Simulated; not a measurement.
**TiRh under changes of volume**

One of the cells (14.955 Å³/atom); the others are scaled copies at fixed shape and fractional positions:

```
CELL_PARAMETERS angstrom
2.98800 0.00000 0.00000
0.00000 2.98800 0.00000
0.00000 0.00000 3.35000
ATOMIC_POSITIONS crystal
Rh 0.00000 0.00000 0.00000
Ti 0.50000 0.50000 0.50000
```

```yaml
Program: an electronic-structure code
Functional: PBEsol
Potentials_or_basis: built-in PAW
Cutoff: "420 eV (not typed: the program's choice for these potentials)"
k_mesh: 9 × 9 × 8
Occupations: fermi-dirac, width 0.05 eV
Spin: no spin polarisation
```

```tsv
volume (Å³/atom)	energy over the lowest point (meV/atom)	pressure (GPa)
14.057	6.70	6.1
14.356	0.00	1.3
14.656	1.67	-2.9
14.955	?	?
15.254	26.68	-10.1
15.553	48.52	-13.1
15.852	75.71	-15.8
```

What does the run at 14.955 Å³/atom give?

Energy over the lowest point 10.83 meV/atom; pressure -6.7 GPa.

Worked out: A Birch-Murnaghan fit of order 3 (a polynomial in V^(-2/3)) to the other rows has its minimum at 14.44 Å³/atom with B0 = V·E''(V) = 209 GPa and B' = 4.4 at fixed shape and positions, which overstates the stiffness. It gives 10.83 meV/atom at 14.955 Å³/atom, against the run's 10.83, and -dE/dV = -6.8 GPa, against -6.7.

Energies are extrapolated to zero smearing.

Caveats: the PAW data sets come from PBE, with cores solved anew for the run's functional, which leaves a small shift of forces and pressure.

Run times: 7 timed runs behind this (PBEsol single point; inputs of 2 atoms) took 5.5 to 9 s of wall time each (median 5.9 s), on 2 threads of Intel Xeon at 2.5 GHz (Skylake/Cascade Lake). Launch command: `dft run input.yaml --threads 2 --pin off --max-ram 5632MiB --backend cpu --events-out ev --progress --plain --runs-dir out`. The hosts were shared with other jobs. The program was a development build.
